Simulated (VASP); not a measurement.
RbVF3:

```
Rb V F
1.0
     4.18200    0.00000    0.00000
     0.00000    4.18200    0.00000
     0.00000    0.00000    4.18200
Rb V F
1 1 3
Direct
  0.00000 0.00000 0.00000
  0.50000 0.50000 0.50000
  0.50000 0.00000 0.50000
  0.00000 0.50000 0.50000
  0.50000 0.50000 0.00000
```

| Property | Result |
| --- | --- |
| Program | VASP 6.6.1 |
| Task | single point |
| Functional | PBE |
| Potentials or basis | VASP PAW PBE potentials, release 64 (Rb_sv, V_sv, F) |
| Cutoff | 520 eV |
| k mesh | 7 × 7 × 7 |
| Occupations | fermi-dirac, width 0.05 eV |
| Spin | collinear spin, ferromagnetic start |
| Starting moments | [0.0, 2.0, 0.0, 0.0, 0.0] μB |

On this cell: pressure 2.8 GPa; largest force zero by symmetry; net moment 3.00 μB per cell; site moments Rb +0.00; V +2.67; F +0.02 μB; band gap on the k mesh 0.86 eV, indirect (least direct gap 1.20 eV).

The same run follows on a disturbed copy (atoms moved at random, drawn with an rms of 0.05 Å):

```xyz
5
Lattice="4.1820 0.0000 0.0000 0.0000 4.1820 0.0000 0.0000 0.0000 4.1820" Properties=species:S:1:pos:R:3 pbc="T T T"
Rb   -0.0074   -0.0302    0.0000
V     2.1047    2.1277    2.0635
F     2.1302   -0.0432    2.0582
F     0.0001    2.1071    2.0955
F     2.0677    2.0801   -0.0238
```

Q: What changes?

A: The energy moves by +7.3 meV/atom; pressure 3.2 GPa; largest force 0.815 eV/Å; net moment 3.00 μB per cell; site moments Rb +0.00; V +2.66; F +0.02 μB; band gap on the k mesh 0.86 eV, indirect (least direct gap 1.20 eV).

Forces on the atoms (eV/Å):
```
Rb   0.043  0.107 -0.050
V   -0.145 -0.798  0.080
F   -0.068  0.738  0.027
F    0.120 -0.050 -0.044
F    0.050  0.002 -0.014
```

Stress tensor (GPa, compression positive):
```
 2.93  0.01  0.00
 0.01  3.72 -0.01
 0.00 -0.01  2.88
```

Caveats: an odd mesh through Γ misses points on the zone boundary, where band edges often lie.

Run times: of two timed runs behind this (PBE single point; inputs of 5 atoms), the shorter needed 76 s of wall time and the longer 9.2 min, on one MPI rank of Intel Xeon Platinum 8488C (Sapphire Rapids). Launch command: `mpirun -np 1 vasp_std > vasp.out`. The hosts were shared, so the times are rough.
